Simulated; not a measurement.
# Settings compared: Sn2Ir

The input file (plane waves):

```yaml
crystal:
  lattice:
    - [0.0, 3.180167, 3.180167]
    - [3.180167, 0.0, 3.180167]
    - [3.180167, 3.180167, 0.0]
  atoms:
    - { symbol: Ir, position: [0.0, 0.0, 0.0] }
    - { symbol: Sn, position: [0.25, 0.25, 0.25] }
    - { symbol: Sn, position: [0.75, 0.75, 0.75] }
  symmetry: { tolerance: 0.0003 }
kpoints:
  mp_grid: { grid: [5, 5, 5], shift: [0, 0, 0] }
magnetization:
  spin_polarized: false
scf:
  occupations: { method: fermi_dirac }
hamiltonian:
  pseudopotentials: { kind: paw }
  xc: pbe
basis:
  ecutwfc: 420
output:
  forces: true
  stress: true
  eigenvalues: true
relax:
  max_steps: 40
  cell: {}
```

The command:

```bash
dft run input.yaml --threads 1 --pin off --max-ram 2560MiB --backend cpu --events-out ev --progress --plain --runs-dir out
```

Origin of the cell: a database entry, scaled a little.

The smearing width isn't typed, so it takes its default of 0.1 eV.

Output of this run (shortened):

```
Pseudopotentials: kind: paw
Pseudopotential: Ir, paw, valence charge 17, recommended cutoff 420 eV (normal), Ir.paw
Pseudopotential: Sn, paw, valence charge 14, recommended cutoff 420 eV (normal), Sn.paw
Functional definition: PBE
  exchange = pbe_x(kappa = kappa, mu = beta*pi^2/3)
  correlation = pbe_c(beta = beta)
Crystal: 3 atoms, lattice volume = 64.325 Å³
Basis set: ecut = 420 eV, 1243 PW (Γ), exchange–correlation on 64×64×64 points (8 copies of the dense FFT grid, shifted against one another)
Bands: 27, of which v1, the nominal top of the filled ones, is band 23 counted from 1 (22 counted from 0)
Symmetry: 48 space group operations
Space group: Fm-3m (ITA 225), of the structure as read, at distance tolerance 1.2e-3 Å
k-points: 10 of 125
[… 4 lines left out …]
Initial density: superposition of atomic densities (neutral atoms: chi_scale 0, normalization atom), corrected by the library's trained network
Functional: x = pbe(κ = 0.804, μ = 0.219515), c = pbe(β = 0.066725)
SCF iter   1: F=—  HF=-23984.517187 eV  Δρ=4.46e-3  dr2=1.78e-2
SCF iter   2: F=—  HF=-23984.521181 eV  Δρ=5.42e-3  dr2=3.61e-2  defer=2
SCF iter   3: F=—  HF=-23984.514732 eV  Δρ=9.55e-4  dr2=3.41e-4  defer=2
SCF iter   4: F=—  HF=-23984.514880 eV  Δρ=1.31e-4  dr2=7.52e-6  defer=2
SCF iter   5: F=—  HF=-23984.514892 eV  Δρ=2.03e-5  dr2=1.50e-7  defer=2
SCF iter   6: F=-23984.514893 eV  HF=-23984.514893 eV  Δρ=3.67e-6  dr2=8.18e-9
relax step   1: F+E_penalty+E_count = -23984.514893 eV  Δ(F+E_penalty+E_count) = +0.000e0 eV  max|allowed force component| = 1.889e-17 eV/Å  Δτ_max = 0.0000 Å  P = +4.497 GPa  Ω = 64.325 Å³ […]
relax step   2: F+E_penalty+E_count = -23984.447183 eV  Δ(F+E_penalty+E_count) = +6.771e-2 eV  max|allowed force component| = 7.093e-17 eV/Å  Δτ_max = 0.0000 Å  P = -6.345 GPa  Ω = 71.258 Å³ […]
relax step   3: F+E_penalty+E_count = -23984.545192 eV  Δ(F+E_penalty+E_count) = -3.030e-2 eV  max|allowed force component| = 6.245e-17 eV/Å  Δτ_max = 0.0000 Å  P = -0.548 GPa  Ω = 67.030 Å³ […]
relax step   4: F+E_penalty+E_count = -23984.545905 eV  Δ(F+E_penalty+E_count) = -7.132e-4 eV  max|allowed force component| = 1.079e-16 eV/Å  Δτ_max = 0.0000 Å  P = -0.037 GPa  Ω = 66.725 Å³ […]
relax step   5: F+E_penalty+E_count = -23984.547033 eV  Δ(F+E_penalty+E_count) = -1.128e-3 eV  max|allowed force component| = 8.095e-17 eV/Å  Δτ_max = 0.0000 Å  P = -0.042 GPa  Ω = 66.725 Å³  stress off target by 4.21e-2 GPa […]
SCF 5 converged in 6 iterations: F = -23984.547033 eV  dr2 = 5.27e-12
basis re-selected at this cell: Δ(F+E_penalty+E_count) = -1.128e-3 eV, ΔP = -0.005 GPa vs the last step (what re-selecting the basis moved, of the pressure what is left beyond the Pulay corre […]
SCF converged after 6 iterations
Free energy (F): -23984.547033 eV
Harris-Foulkes:  -23984.547033 eV  (|F-HF|=3.64e-12)
Internal energy: -23984.508219 eV  (E = F + TS)
E sigma→0 (E₀):  -23984.527626 eV
Entropy (-TS):   -0.038814 eV (-12.938 meV/atom)
Fermi energy:    13.860816 eV
--- Per-component energies (eV) ---
  E_band       = -336.578814
  E_kinetic    = 1000.089700
  E_local      = -3371.646751  (includes V_loc(G=0)·N_el)
  E_nonlocal   = 10.252662
  E_hartree    = 1734.256109
  E_xc         = -1032.454449
  E_vxc        = -491.887232  (∫ρ·V_xc dr)
  E_paw        = -17502.105465  (= ΣΔE_a)
  E_vpaw       = -951.899596  (= ΣTr[D̂ρ^β])
  E_aug_tail   = 0.000052  (compensation charges beyond the density's cutoff)
  E_ewald      = -4822.900078
  E_smearing   = -0.038814  (= −TS)
  Σ components = -23984.547033   (vs F -23984.547033, Δ=0.00e0)
--- Forces (eV/Å), atoms counted from 1 ---
  atom   1  Ir    -0.000000     0.000000    -0.000000
  atom   2  Sn    -0.000000     0.000000     0.000000
  atom   3  Sn     0.000000    -0.000000    -0.000000
  max |Σ_I F_I| component: 6.25e-17 eV/Å
--- Stress (GPa, compression-positive) ---
       -0.042090       0.000000       0.000000
        0.000000      -0.042090       0.000000
        0.000000      -0.000000      -0.042090
  P = ⅓ Tr σ = -0.0421 GPa (-0.421 kbar)
--- Relaxed structure (4 steps of the walk, 3 accepted, 1 SCFs on fresh bases) ---
  F+E_penalty+E_count = -23984.547033 eV   max|allowed force component| = 8.095e-17 eV/Å   (the final SCF, on the basis selected at the relaxed cell)
  cell:  # Å, volume = 66.7255 Å³
    - [0.0, 3.219244, 3.219244]
    - [3.219244, 0.0, 3.219244]
    - [3.219244, 3.219244, 0.0]
  atoms:
    - { symbol: Ir, position: [0.0, 0.0, 0.0] }
    - { symbol: Sn, position: [0.250000, 0.250000, 0.250000] }
    - { symbol: Sn, position: [0.750000, 0.750000, 0.750000] }
```

The same input was run again with these changes:

1. `relax.f_tol` default → 0.1; `relax.max_displacement` default → 0.5
2. `scf.mixing.algorithm` default → broyden; `scf.mixing.beta` default → 0.05
3. `scf.lower_state_search` default → standard
4. `scf.occupations.method` fermi_dirac → tetrahedron

| run | end | SCF iterations | volume (Å³/atom) | max force component (eV/Å) | moment (μB) | ΔE(σ→0) (meV/atom) |
| --- | --- | --- | --- | --- | --- | --- |
| base | converged | 31 | 22.24 | 0.000 | – | 0 |
| 1 | converged | 31 | 22.24 | 0.000 | – | 0.00 |
| 2 | converged | 45 | 22.24 | 0.000 | – | 0.00 |
| 3 | converged | 37 | 22.24 | 0.000 | – | 0.00 |
| 4 | converged | 43 | 22.22 | 0.000 | – | -4.85 |

Energies are compared only where functional, datasets, charge and starting cell are the same.

Caveats of the base run: no moments, though an odd count or open d shells may carry them; no spin-orbit coupling, though heavy elements are present; the k mesh is coarse if the cell is a metal; the relaxation held the start's symmetry, so the end may be a saddle point.

Run 3: the end state was compared with a single point and may differ.
Run 4: forces and stress under tetrahedra may miss the slope of the energy.

The base run ran for 12 s on 1 thread of Arm Neoverse N1 (shared host), peak memory 0.33 GiB, from the program's own first density.
